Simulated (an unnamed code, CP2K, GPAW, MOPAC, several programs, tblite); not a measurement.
**PNF2 (Cmc2_1) from semi-empirical methods to plane-wave DFT**

An 8-atom cell of PNF2 started from a crystallographic database, relaxed with r2SCAN+rVV10 in the unnamed code, was computed with several methods. It is orthorhombic, Cmc2_1 (No. 36); conventional cell a = 8.373 Å, b = 5.143 Å, c = 4.907 Å, 13.20 Å³ an atom. P is surrounded by 2 F at 1.54 Å and 2 N at 1.55 Å; N is surrounded by 2 P at 1.55 Å; F is surrounded by 1 P at 1.54 Å. (Simulation; spin polarisation is off.)

Space group Cmc2_1 (No. 36). a = 8.373 Å, b = 5.143 Å, c = 4.907 Å, α = 90.00°, β = 90.00°, γ = 90.00°

| atom | site | symmetry | x | y | z |
| --- | --- | --- | --- | --- | --- |
| P | 4a | m.. | 0.5000 | 0.3560 | 0.9967 |
| N | 4a | m.. | 0.5000 | 0.5999 | 0.8102 |
| F | 8b | 1 | 0.6399 | 0.1721 | 0.9271 |

Gaps and times are for a single point on this cell; volume and bulk modulus come from each method's own relaxation or energy curve at fixed shape, which is too stiff where a cell has free coordinates or axes. Times are rough, from shared hosts (Arm Neoverse V1), and each method has its own mesh and cell size. A double dagger marks a value from a curve with shape and coordinates held. The energy curve of PM7 (MOPAC) is jagged, so its SCF state, and with it the gap, is in doubt. PM6 (MOPAC), PM7 (MOPAC), GFN1-xTB (tblite), GFN2-xTB (tblite) treat a cluster of cells at its zone centre, which samples few k points: where these miss a band edge, the gap comes out too large for that reason alone. Gaps from k meshes are read at a limited set of points (mesh, symmetry points, PBE's band edges), so each method's own least gap may be somewhat smaller. xTB and the PM methods were fitted mostly to molecules, and can miss a solid's gap by electronvolts. Minimal bases can be far off for gaps. Curves at held shape can't give the bulk modulus of a layered or molecular crystal, so none is listed. GLLB-SC's gap includes the derivative discontinuity. d marks a direct gap, i an indirect one (no mark: not told apart), a dash a value that wasn't computed or didn't pass its checks.

```
                          method              kind  gap (eV)  own volume (Å³/atom)  bulk modulus (GPa)  atoms computed  processor time
               GFN1-xTB (tblite)     tight binding      6.61                14.19‡                   –              64
light PBE (260 eV, its own mesh)  light plane-wave    5.89 i                     –                   –               8           2.1 s
                     PM6 (MOPAC)    semi-empirical     12.01                     –                   –              64
               GFN2-xTB (tblite)     tight binding      6.72                13.98‡                   –              64
                     PM7 (MOPAC)    semi-empirical      9.05                     –                   –              64
                  PBE/SZV (CP2K)       small basis    5.57 i                     –                   –               8
                             PBE         semilocal    5.97 d                     –                   –               8            22 s
                 PBE/DZVP (CP2K)       small basis    6.14 i                13.79‡                   –               8
                          r2SCAN         semilocal    6.62 d                     –                   –               8            46 s
                  GLLB-SC (GPAW)   model potential      9.57                     –                   –               8
```

Against r2SCAN (6.62 eV) the nearest gap at the points sampled is that of GFN1-xTB (tblite) (-0.01 eV) and the farthest that of PM6 (MOPAC) (+5.39 eV). r2SCAN is only a yardstick of convenience: semilocal gaps usually lie below measured ones, which GLLB-SC and hybrids aim to mend.
